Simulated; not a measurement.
# CaF2 (Fm-3m), ideal shear of a crystal plane

Computed with DFT r2SCAN, scalar-relativistic, plane waves, PAW. Settings: plane waves to 500 eV, k-mesh 7×7×3 (Γ-centred), Gaussian smearing 0.05 eV. No spin polarisation. Energies are free energies at this smearing, counted from the undisturbed cell; pressure is positive in compression.

The starting cell (as given, not relaxed at this level; it stands at -1.1 GPa):

```
CELL_PARAMETERS angstrom
2.73125 -2.73125 0.00000
2.73125 0.00000 -2.73125
5.46250 5.46250 5.46250
ATOMIC_POSITIONS crystal
Ca 0.66667 0.66667 0.16668
Ca 0.00000 0.00000 0.83335
Ca 0.33333 0.33333 0.50002
F 0.66667 0.66667 0.41668
F 0.00000 0.00000 0.08335
F 0.33333 0.33333 0.75002
F 0.66667 0.66667 0.91668
F 0.00000 0.00000 0.58335
F 0.33333 0.33333 0.25002
```

The cut lies on the cell's a–b face, a (1 1 1) plane (indices in the standard cell, whose axes needn't be the Cartesian ones shown) of area 12.92 Å², between layers 1.58 Å apart. Vector c is tilted by f times 1·a + 0·b (length 3.863 Å) with the atoms' Cartesian places fixed: one unrelaxed fault a cell. The traction is dγ/du, the slope of γ against the slip u in Å. Some rows repeat others by symmetry and weren't run.

```
     f  γ (mJ/m²) traction (GPa)
0.0000          0             0.0
0.1000        168             8.8
0.2000        678            17.4
0.3000       1465            22.1
0.4000       2251            16.5
0.5000       2593             0.0
0.6000       2251           -16.5
0.7000       1465           -22.1
0.8000        678           -17.4
0.9000        168            -8.8
```

Problem. Read off the first barrier and the stress needed to climb it, and compare with Frenkel's sinusoid.

Solution. The first sampled maximum lies at f = 0.500, a slip of 1.93 Å, with γ ≈ 2593 mJ/m², which stands in for the unstable fault energy γ_us, and the steepest sampled slope before it is 22.1 GPa. A sinusoid γ = γ_us sin²(πu/λ) with its maximum there has λ = 3.86 Å and a largest slope πγ_us/λ = 21.1 GPa (1 mJ/m² per Å = 0.01 GPa). The stand-in is too high: the stress and forces give a traction of 33.7 GPa across the line at this point, so it is no saddle, and slip that bends off the line crosses lower.

Problem. Is there a metastable fault on this line?

Solution. Apart from points where γ returns to about zero, no local minimum shows among the samples, so at this sampling the line offers no fault for a dislocation to split on; a fault can still lie off the line.

The cut is rigid; relaxing the faces lowers these energies and usually the stresses. The start isn't at rest at this level: it stands under -1.1 GPa with forces up to 0.00 eV/Å, so these aren't the figures of the relaxed crystal.

Cost: 6 runs of about 3.4 core-minutes in all, on Oxide Virtual Turin-like Processor (Zen 5) (shared hosts).